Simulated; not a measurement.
# Property card for MoIr

Computed with DFT PBE, scalar-relativistic, plane waves, PAW.

Settings: cutoff 420 eV, Γ-centred mesh 10×16×10 on the computed 4-atom cell, Gaussian smearing of 0.10 eV; no spin polarisation.

The structure is relaxed at this level of theory with its symmetry kept. Whether it is the stable form of this composition wasn't checked.

```yaml
crystal:
  lattice:
    - [4.45576, 0.00000, 0.00000]
    - [0.00000, 2.77339, 0.00000]
    - [0.00000, 0.00000, 4.84296]
  atoms:
    - { symbol: Mo, position: [0.25000, 0.00000, 0.17052] }
    - { symbol: Mo, position: [0.75000, 0.00000, 0.82948] }
    - { symbol: Ir, position: [0.25000, 0.50000, 0.67546] }
    - { symbol: Ir, position: [0.75000, 0.50000, 0.32454] }
```

| Item | Value |
| --- | --- |
| Space group | Pmma (No. 51) |
| Volume per atom | 14.96 Å³ |
| Formation energy from the elements' standard states (uncorrected) | -0.333 eV/atom |
| Kohn–Sham band gap | none (metal) |
| Density of states at the Fermi level | 2.78 states/eV per cell |
| Löwdin character within 0.5 eV of the Fermi level | Mo 4d 56 %, Ir 5d 32 %, unprojected 6 % |
| Bader charges (e) | Mo (2 in the cell) 0.80, Ir (2 in the cell) -0.80 |

Spin-orbit coupling is left out, which matters for the bands of heavy elements.

Time and hardware: 3 timed runs behind this took 3.3 s to 5.8 min of wall time each, on 1 to 2 threads of Intel Xeon at 2.5 GHz (Skylake/Cascade Lake), where recorded. For example: PBE single point, 5.8 min on one thread. Some hosts were shared, and the program was a development build.
